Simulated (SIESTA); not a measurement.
## TiTeSe under changes of volume

One of the cells (26.010 Å³/atom); the others are scaled copies at fixed shape and fractional positions:

```
Te Se Ti
1.0
     3.68513    0.00000    0.00000
    -1.84256    3.19141    0.00000
     0.00000    0.00000    6.63475
Te Se Ti
1 1 1
Direct
  0.66667 0.33333 0.25167
  0.33333 0.66667 0.76962
  0.00000 0.00000 0.97872
```

The cell comes from a database or a generator and needn't be the stable form of this composition.

* Program: SIESTA 5.4.2
* Functional: LDA
* Potentials or basis: PseudoDojo 0.4 standard (LDA files)
* Basis: DZP (energy shift 0.003 Ry; two zetas on semicore shells)
* Grid cutoff: 800 Ry
* Energy shift: 0.003 Ry
* k mesh: 8 × 8 × 4
* Occupations: fermi-dirac, width 0.05 eV
* Spin: no spin polarisation

| volume (Å³/atom) | energy over the lowest point (meV/atom) | pressure (GPa) | largest force (eV/Å) |
| --- | --- | --- | --- |
| 24.449 | 1.02 | 1.2 | 0.611 |
| 24.970 | 0.00 | -0.5 | 0.382 |
| 25.490 | 4.22 | -2.0 | 0.175 |
| 26.010 | 13.13 | -3.4 | 0.032 |
| 26.530 | ? | ? | ? |
| 27.050 | 43.11 | -5.7 | 0.388 |
| 27.571 | 63.32 | -6.7 | 0.546 |

Question: What does the run at 26.530 Å³/atom give?

Answer: Energy over the lowest point 26.24 meV/atom; pressure -4.6 GPa; largest force 0.216 eV/Å.

Worked out: A Birch-Murnaghan fit of order 3 (a polynomial in V^(-2/3)) to the other rows has its minimum at 24.80 Å³/atom with B0 = V·E''(V) = 80 GPa and B' = 4.4 at fixed shape and positions, which overstates the stiffness. It gives 26.25 meV/atom at 26.530 Å³/atom, against the run's 26.24, and -dE/dV = -4.6 GPa, against -4.6.

Energies are extrapolated to zero smearing.

Caveats: the basis of atomic orbitals isn't converged, which shifts pressures, moduli and gaps.

Run times: 7 timed runs behind this (LDA single point; inputs of 3 atoms) needed 79 to 83 s of wall time each (median 80 s), on one thread of Intel Xeon Platinum 8488C (Sapphire Rapids). Launch command of the longest: `siesta TiTeSe.fdf > TiTeSe.out 2>&1`. The hosts were shared with other jobs, which can slow a run.
